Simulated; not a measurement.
**Deforming Be₂C**

```yaml
crystal:
  lattice:
    - [0.00000, 2.16500, 2.16500]
    - [2.16500, 0.00000, 2.16500]
    - [2.16500, 2.16500, 0.00000]
  atoms:
    - { symbol: Be, position: [0.25000, 0.25000, 0.25000] }
    - { symbol: Be, position: [0.75000, 0.75000, 0.75000] }
    - { symbol: C, position: [0.00000, 0.00000, 0.00000] }
```

Atom numbers follow the list: Be1, Be2, C3.

The cell comes from COD entry 9009053, which wasn't checked; take it as a given geometry.

Computed with DFT, LDA, all-electron LAPW, scalar-relativistic.

Numerical set-up: a Γ-centred 14×14×14 k mesh, Fermi–Dirac smearing of 0.08 eV, basis error target 0.5 meV/atom, no spin polarisation.

The unchanged cell is at -8.77 GPa.

Semilocal functionals give too small gaps.

x, y and z are the Cartesian axes of the cell as listed; fractional coordinates follow a strain, and an engineering shear is twice the off-diagonal strain component.

One change gave: energy change +1 meV/atom; stress change (xx, yy, zz, yz, xz, xy) 0.07, 0.07, 0.07, 2.05, 2.05, 2.05 GPa, compression positive; change of the force on Be2 (0.019, 0.019, 0.019) eV/Å; gap on the k mesh 1.18 → 1.13 eV. Which change was it?
A. equal xy, yz and zx engineering shear strains of -2 %
B. equal xy, yz and zx engineering shear strains of -1 %
C. equal xy, yz and zx engineering shear strains of +2 %
D. equal xy, yz and zx engineering shear strains of +1 %

B. For equal xy, yz and zx engineering shear strains of -2 %: energy change +5 meV/atom; stress change (xx, yy, zz, yz, xz, xy) 0.28, 0.28, 0.28, 4.16, 4.16, 4.16 GPa, compression positive; change of the force on Be2 (0.032, 0.032, 0.032) eV/Å; gap on the k mesh 1.18 → 1.09 eV. For equal xy, yz and zx engineering shear strains of +1 %: energy change +1 meV/atom; stress change (xx, yy, zz, yz, xz, xy) 0.07, 0.07, 0.07, -1.99, -1.99, -1.99 GPa, compression positive; change of the force on Be1 (0.026, 0.026, 0.026) eV/Å; gap on the k mesh 1.18 → 1.15 eV. For equal xy, yz and zx engineering shear strains of +2 %: energy change +5 meV/atom; stress change (xx, yy, zz, yz, xz, xy) 0.26, 0.26, 0.26, -3.93, -3.93, -3.93 GPa, compression positive; change of the force on Be1 (0.057, 0.057, 0.057) eV/Å; gap on the k mesh 1.18 → 1.12 eV.

Timing: 5 timed runs behind this (inputs of 3 atoms) needed 6.9 to 29 s of wall time each (median 27 s), on one thread of Arm Neoverse V1 or Intel Xeon 6975P-C (Granite Rapids). Launch command: `dft run input.yaml --threads 1 --pin off --max-ram 4096MiB --backend cpu --events-out ev --progress --plain --runs-dir out`. The hosts were shared, and the program was a development build.
